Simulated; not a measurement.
Method: DFT PBE, scalar-relativistic, plane waves, PAW. Settings: cutoff 420 eV, Γ-centred meshes spaced at most about 0.3 Å⁻¹, and about 0.25 Å⁻¹ or finer for metals (2π included), Gaussian smearing. No spin polarisation in the final relaxations.

These are static total energies at zero pressure. Lower structures may exist.

Task: Order these relaxed structures of AlAs by energy, lowest first, with the energy over the lowest of them.
A.

```cif
data_structure
_symmetry_space_group_name_H-M 'P4/mmm'
_symmetry_Int_Tables_number 123
_cell_length_a 3.7293
_cell_length_b 3.7293
_cell_length_c 2.8115
_cell_angle_alpha 90.000
_cell_angle_beta 90.000
_cell_angle_gamma 90.000
_cell_volume 39.10
loop_
_atom_site_label
_atom_site_type_symbol
_atom_site_symmetry_multiplicity
_atom_site_Wyckoff_symbol
_atom_site_fract_x
_atom_site_fract_y
_atom_site_fract_z
_atom_site_occupancy
Al1 Al 1 d 0.50000 0.50000 0.50000 1
As1 As 1 b 0.00000 0.00000 0.50000 1
```

B.

```cif
data_structure
_symmetry_space_group_name_H-M 'P6_3/mmc'
_symmetry_Int_Tables_number 194
_cell_length_a 3.7910
_cell_length_b 3.7910
_cell_length_c 5.9650
_cell_angle_alpha 90.000
_cell_angle_beta 90.000
_cell_angle_gamma 120.000
_cell_volume 74.24
loop_
_atom_site_label
_atom_site_type_symbol
_atom_site_symmetry_multiplicity
_atom_site_Wyckoff_symbol
_atom_site_fract_x
_atom_site_fract_y
_atom_site_fract_z
_atom_site_occupancy
Al1 Al 2 a 0.00000 0.00000 0.50000 1
As1 As 2 c 0.66667 0.33333 0.75000 1
```

C.

```cif
data_structure
_symmetry_space_group_name_H-M 'F-43m'
_symmetry_Int_Tables_number 216
_cell_length_a 5.7276
_cell_length_b 5.7276
_cell_length_c 5.7276
_cell_angle_alpha 90.000
_cell_angle_beta 90.000
_cell_angle_gamma 90.000
_cell_volume 187.90
loop_
_atom_site_label
_atom_site_type_symbol
_atom_site_symmetry_multiplicity
_atom_site_Wyckoff_symbol
_atom_site_fract_x
_atom_site_fract_y
_atom_site_fract_z
_atom_site_occupancy
Al1 Al 4 a 0.00000 0.00000 0.00000 1
As1 As 4 c 0.25000 0.25000 0.25000 1
```

D.

```cif
data_structure
_symmetry_space_group_name_H-M 'Fm-3m'
_symmetry_Int_Tables_number 225
_cell_length_a 5.3029
_cell_length_b 5.3029
_cell_length_c 5.3029
_cell_angle_alpha 90.000
_cell_angle_beta 90.000
_cell_angle_gamma 90.000
_cell_volume 149.12
loop_
_atom_site_label
_atom_site_type_symbol
_atom_site_symmetry_multiplicity
_atom_site_Wyckoff_symbol
_atom_site_fract_x
_atom_site_fract_y
_atom_site_fract_z
_atom_site_occupancy
Al1 Al 4 b 0.50000 0.00000 0.00000 1
As1 As 4 a 0.00000 0.00000 0.00000 1
```

Result: C (0 meV/atom), B (245 meV/atom), D (279 meV/atom), A (512 meV/atom). Forms: C zinc blende type, F-43m; B nickel arsenide type, P6_3/mmc; D rock salt type, Fm-3m; A P4/mmm. Counting As atoms around Al (those within 1.25 times the shortest such distance or 1.15 times the sum of covalent radii): C has Al 4; B has Al 6; D has Al 6; A has Al 4.

The F-43m cell at 23.5 Å³/atom was relaxed from a cell as deposited in COD. The P6_3/mmc cell at 18.6 Å³/atom was relaxed from a Materials Project cell. Cells relaxed within their symmetry can be saddle points. Some candidate types were left out of the draw beforehand, so a known form may be missing.

Cost: 4 of the runs behind this (PBE cell relaxation; inputs of 2 to 4 atoms) needed 8.2 to 85 s of wall time each, on one thread of Arm Neoverse V1. Launch command: `dft run input.yaml --threads 1 --pin off --max-ram 2560MiB --backend cpu --events-out ev --progress --plain --runs-dir out`. The hosts were shared, so the times are rough. The program was a development build.
